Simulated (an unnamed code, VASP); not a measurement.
Given: the input of a run of VASP 6.6.1 on MgTe.

The input INCAR:

```
SYSTEM = MgTe
  PREC = Accurate
  ENCUT = 520
  EDIFF = 1E-7
  ISMEAR = -1
  SIGMA = 0.05
  LREAL = .FALSE.
  LASPH = .TRUE.
  NELM = 80
  ALGO = Normal
  ISIF = 2
  LWAVE = .FALSE.
  LCHARG = .FALSE.
  GGA = PE
  NBANDS = 16
```

The input KPOINTS:

```
regular mesh
0
G
  7 7 4
  0 0 0
```

File POSCAR:

```
MgTe
1.0
    4.2142942202      0.0000000000      0.0000000000
   -2.1071471101      3.6496858537      0.0000000000
    0.0000000000      0.0000000000      6.8621117800
Te Mg
2 2
Direct
    0.6729320000      0.3411820000      0.7564310000
    0.3357270000      0.6699630000      0.2527250000
    0.0001820000     -0.0059700000      0.0008910000
    0.0090230000      0.0057670000      0.5014470000
```

Potentials or basis: VASP PAW PBE potentials, release 64 (Te, Mg).

The run is started by

```bash
$ cat potpaw_PBE.64/Te/POTCAR potpaw_PBE.64/Mg/POTCAR > POTCAR
$ mpirun -np 1 vasp_std > vasp.out
```

Question: Set up the same calculation for the unnamed code. Potentials there: unnamed-code PAW.

Answer: As run (the cutoff follows the program's own potentials):

Contents of input.yaml:

```yaml
crystal:
  lattice:
    - [4.2142942202, 0.0, 0.0]
    - [-2.1071471101, 3.6496858537, 0.0]
    - [0.0, 0.0, 6.86211178]
  atoms:
    - { symbol: Te, position: [0.672932, 0.341182, 0.756431] }
    - { symbol: Te, position: [0.335727, 0.669963, 0.252725] }
    - { symbol: Mg, position: [0.000182, -0.00597, 0.000891] }
    - { symbol: Mg, position: [0.009023, 0.005767, 0.501447] }
hamiltonian:
  xc: pbe
  pseudopotentials: { kind: paw }
kpoints:
  mp_grid: { grid: [7, 7, 4] }
scf:
  occupations: { method: fermi_dirac, width: 0.05 }
output:
  forces: true
  stress: true
  eigenvalues: true
```

Potentials or basis: unnamed-code PAW.

Launch:

```sh
$ dft run input.yaml --threads 2 --pin off --max-ram 5120MiB --backend cpu --events-out ev --progress --plain --runs-dir out
```

Both were run:

|  | VASP | unnamed code | unnamed code less VASP |
| --- | --- | --- | --- |
| gap on the k mesh at the Fermi level (eV) | 1.04 | 1.06 | +0.024 |
| least direct gap on the mesh (eV) | 1.85 | 1.87 | +0.013 |
| pressure (GPa) | 0.5 | 0.6 | +0.06 |
| largest component of the traceless stress (GPa) | 0.08 | 0.07 | -0.015 |
| rms of the force components (eV/Å) | 0.062 | 0.062 | -0.0003 |

Atom by atom the forces differ by 0.000 eV/Å (rms over components). The two sets of potentials don't hold the same shells in valence.

Caveats: spin-orbit coupling is left out, which moves the levels of the heavy elements; an odd mesh through Γ misses points on the zone boundary, where band edges often lie (VASP); odd divisions of the mesh miss points on the zone boundary, where band edges often lie, so the gap on the mesh can be too wide (unnamed code).

Run times:

|  | VASP | unnamed code |
| --- | --- | --- |
| wall time | not given | 9.3 s |
| run on | 1 core | 2 threads |
| processor | Intel Xeon Platinum 8488C (Sapphire Rapids) | AMD EPYC 7B13 (Zen 3) |
| launch command | `mpirun -np 1 vasp_std > vasp.out` | `dft run input.yaml --threads 2 --pin off --max-ram 5120MiB --backend cpu --events-out ev --progress --plain --runs-dir out` |

Each run was timed once on a host shared with other jobs, which can slow it. A run may also have computed things that aren't shown. The unnamed code was a development build. These times show the scale of the cost.
